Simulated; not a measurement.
Runs of the program on TlBiSe2. The structure is trigonal, space group R-3m (No. 166). The conventional cell has a = 4.282 Å, b = 4.282 Å, c = 22.755 Å, α = 90.00°, β = 90.00°, γ = 120.00°. Around Bi (site symmetry -3m) lie 6 Se at 2.97 Å. Tl (site symmetry -3m) has 6 Se at 3.28 Å as nearest neighbours. Around Se (site symmetry 3m) lie 3 Bi at 2.97 Å and 3 Tl at 3.28 Å. The cell comes from a database or a generator and needn't be the stable form of this composition.

```csv
level,gap on the mesh (eV),pressure (GPa),largest force (eV/Å)
B3LYP,0.99,2.7,(c)
HSEsol,(b),-2.1,0.09
PBE0,1.09,-0.3,0.09
HSE06,0.56,-0.3,(a)
HF,4.84,4.7,0.37
```

Alike in all rows: task band structure; potentials or basis built-in PAW; no spin polarisation; cell as given; k mesh 4 × 4 × 4; cutoff (eV) 420; smearing fermi-dirac 0.05 eV; the mesh is coarse, so values aren't converged.

Q: Fill in the values left out.

A: (a) 0.07; (b) 0.49; (c) 0.06.

Caveats: all runs use coarse meshes; spin-orbit coupling is left out, which as a rule narrows the gap of such compounds by several tenths of an eV; the PAW data sets come from PBE, with cores solved anew for the run's functional, which leaves a small shift of forces and pressure; the thresholds are loose for stress.

A k mesh can miss the band edges, and the runs leave out spin-orbit coupling on Bi, Se, Tl.

Wall time of the runs with 4 atoms in the input: B3LYP band structure, 22 min; PBE0 band structure, 22 min; HSE06 band structure, 23 min; HSEsol band structure, 23 min; HF band structure, 24 min. They ran on 2 threads of Intel Xeon at 2.5 GHz (Skylake/Cascade Lake). This isn't a like-for-like benchmark. The hosts were shared, so the times are rough. The program was a development build.
